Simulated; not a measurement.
## MnPd under changes of volume

One of the cells (15.042 Å³/atom); the others are scaled copies at fixed shape and fractional positions:

```
Pd Mn
1.0
     3.11013    0.00000    0.00000
     0.00000    3.11013    0.00000
     0.00000    0.00000    3.11013
Pd Mn
1 1
Direct
  0.50000 0.50000 0.50000
  0.00000 0.00000 0.00000
```

The cell comes from a database or a generator and needn't be the stable form of this composition.

```yaml
Program: an electronic-structure code
Functional: PBE
Potentials_or_basis: built-in PAW
Cutoff: "420 eV (not typed: the program's choice for these potentials)"
k_mesh: 9 × 9 × 9
Occupations: fermi-dirac, width 0.05 eV
Spin: collinear spin, ferromagnetic start
Starting_moments: "[0.0, 4.0] μB"
```

| volume (Å³/atom) | energy over the lowest point (meV/atom) | pressure (GPa) | moment (μB per cell) |
| --- | --- | --- | --- |
| 14.139 | 31.94 | 11.1 | 4.30 |
| 14.440 | 14.88 | 7.4 | 4.31 |
| 14.741 | 4.52 | 4.0 | 4.33 |
| 15.042 | 0.00 | 1.2 | 4.36 |
| 15.343 | 0.47 | -1.4 | 4.40 |
| 15.644 | ? | ? | ? |
| 15.944 | 13.65 | -5.5 | 4.47 |

**Question.** What does the run at 15.644 Å³/atom give?

**Answer.** Energy over the lowest point 5.21 meV/atom; pressure -3.5 GPa; moment 4.44 μB per cell.

Worked out: A Birch-Murnaghan fit of order 3 (a polynomial in V^(-2/3)) to the other rows has its minimum at 15.16 Å³/atom with B0 = V·E''(V) = 126 GPa and B' = 6.6. It gives 5.23 meV/atom at 15.644 Å³/atom, against the run's 5.21, and -dE/dV = -3.6 GPa, against -3.5. A parabola through the other rows of the moment, of slope 0.132 μB per Å³/atom there, gives 4.43 μB, against the run's 4.44.

Energies are extrapolated to zero smearing.

Timing: 7 timed runs behind this (PBE single point; inputs of 2 atoms) took 3.6 to 5.5 s of wall time each (median 4.1 s), on 2 threads of Intel Xeon at 2.7 GHz. Launch command: `dft run input.yaml --threads 2 --pin off --max-ram 5120MiB --backend cpu --events-out ev --progress --plain --runs-dir out`. The hosts were shared, so the times are rough. The program was a development build.
